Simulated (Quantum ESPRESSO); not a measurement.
The system is Cu3Sn.

```xyz
4
Lattice="0.0000 3.0830 3.0830 3.0830 0.0000 3.0830 3.0830 3.0830 0.0000" Properties=species:S:1:pos:R:3 pbc="T T T"
Sn    0.0000    0.0000    0.0000
Cu    1.5415    1.5415    1.5415
Cu    4.6245    4.6245    4.6245
Cu    3.0830    3.0830    3.0830
```

The cell comes from a database or a generator and needn't be the stable form of this composition.

```yaml
Program: Quantum ESPRESSO 7.5
Task: single point
Functional: PBE
Potentials_or_basis: SSSP 1.3 efficiency PBE
Cutoff: 816 eV
Density_cutoff: 6531 eV
k_mesh: 8 × 8 × 8
Occupations: fermi-dirac, width 0.05 eV
Spin: no spin polarisation
```

On this cell: pressure 0.2 GPa; largest force zero by symmetry; band gap on the k mesh none (metal or under the smearing width).

The same run follows on a disturbed copy (atoms moved at random, drawn with an rms of 0.05 Å):

```
Sn Cu
1.0
     0.00000    3.08303    3.08303
     3.08303    0.00000    3.08303
     3.08303    3.08303    0.00000
Sn Cu
1 3
Direct
  0.00464 0.98520 0.01390
  0.26398 0.23585 0.25212
  0.75773 0.75408 0.73869
  0.49784 0.49050 0.49727
```

Task: What changes?

Result: The energy (extrapolated to zero smearing) moves by +6.2 meV/atom; pressure 0.5 GPa; largest force 0.483 eV/Å; band gap on the k mesh none (metal or under the smearing width).

Forces in eV/Å, atoms in the order of the input:
```
Sn  -0.237 -0.275  0.318
Cu   0.084 -0.029 -0.142
Cu   0.110  0.208 -0.284
Cu   0.044  0.096  0.108
```

Stress tensor (GPa, compression positive):
```
 0.54  0.37 -0.57
 0.37  0.56  0.00
-0.57  0.00  0.40
```

Cost: of two timed runs behind this (PBE single point; inputs of 4 atoms), the shorter needed 1.7 min of wall time and the longer 13 min, on one thread of Arm Neoverse V1. Launch command: `OMP_NUM_THREADS=1 pw.x -in pw.in > pw.out`. The hosts were shared with other jobs, which can slow a run.
